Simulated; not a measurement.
## Sr on a Zn site in ZnS

Computed with a plane-wave PAW code (scalar-relativistic, PAW set soft_2): PBE, no spin polarisation, 420 eV cutoff, k-mesh 2×2×2 shifted by half a step.

The relaxed host crystal (Kohn–Sham gap 2.02 eV):

```cif
data_structure
_symmetry_space_group_name_H-M 'P 1'
_symmetry_Int_Tables_number 1
_cell_length_a 3.8483
_cell_length_b 3.8483
_cell_length_c 3.8483
_cell_angle_alpha 60.000
_cell_angle_beta 60.000
_cell_angle_gamma 60.000
_cell_volume 40.30
loop_
_atom_site_label
_atom_site_type_symbol
_atom_site_fract_x
_atom_site_fract_y
_atom_site_fract_z
_atom_site_occupancy
Zn1 Zn 0.00000 0.00000 0.00000 1
S1 S 0.25000 0.25000 0.25000 1
```

Supercell of 32 atoms, rows of the matrix [[-1,-1,3],[-1,-1,-1],[3,-1,-1]] times the cell vectors; Sr on a Zn site at (0.000, 0.000, 0.000) in fractions of the cell above. Atoms are relaxed at the host's cell.

Distances from the Sr atom (Å), by shell of the perfect crystal:

| shell | perfect crystal | relaxed, charge 0 |
| --- | --- | --- |
| 4 S | 2.36 | 2.74 |

```tsv
charge	gap of the cell on the mesh (eV)	carriers
0	3.51	none in the bands
```

On this mesh the host's own supercell has a gap of 3.59 eV.

Formation energy of the neutral defect: -1.06 eV, taking atoms from and to the elements' standard states (no corrections for gases), so it belongs to those chemical potentials alone.

A negative value doesn't mean that the atoms enter by themselves: with the elements as reservoirs, compounds of them would form first.

Relaxed cell at charge 0:

```
ZnS Sr_Zn charge 0
1.0
     5.4424    5.4424   -5.4424
    -5.4424   -5.4424   -5.4424
    -5.4424    5.4424    5.4424
Sr Zn S
1 15 16
Direct
  0.2500 0.5000 0.2500
  0.5047 0.2441 0.2500
  0.7500 0.0000 0.2500
  0.7500 0.5000 0.7500
  0.9941 0.5000 0.5047
  0.2500 0.2441 0.5047
  0.5059 0.0106 0.5059
  0.7606 0.7559 0.5059
  0.9941 0.7547 0.2500
  0.5047 0.5000 0.9941
  0.7394 0.2453 0.9953
  0.9953 0.2453 0.7394
  0.2500 0.0000 0.7500
  0.5059 0.7559 0.7606
  0.9953 0.9894 0.9953
  0.2500 0.7547 0.9941
  0.2500 0.5000 0.9591
  0.4938 0.2486 0.9986
  0.7547 0.0047 0.0062
  0.7453 0.5000 0.5014
  0.9591 0.5000 0.2500
  0.2500 0.2091 0.2500
  0.5014 0.9953 0.2500
  0.7453 0.7514 0.2500
  0.9986 0.7438 0.9986
  0.5014 0.5000 0.7453
  0.7547 0.2562 0.7547
  0.9986 0.2486 0.4938
  0.2500 0.9953 0.5014
  0.5409 0.7909 0.5409
  0.0062 0.0047 0.7547
  0.2500 0.7514 0.7453
```

Caveats: semilocal functionals make gaps too small, which shifts levels too; small supercell, so energies and levels can be off by tenths of an eV; the atoms kept the symmetry of the start, so a distorted state could lie lower.

Run times: 4 of the runs behind this (inputs of 2 to 32 atoms) took 0.63 to 23 s of wall time each, on 8 threads of Arm Neoverse V2. Among them: PBE cell relaxation (2 atoms), 1.2 s; PBE single point (32 atoms), 5.4 s; PBE relaxation (32 atoms), 23 s. Launch command: `dft run input.yaml --threads 8 --pin off --max-ram 16384MiB --backend cpu --events-out ev --progress --plain --runs-dir out`. Each time covers all that its run computed. The machines were shared with other jobs. The program was a development build.
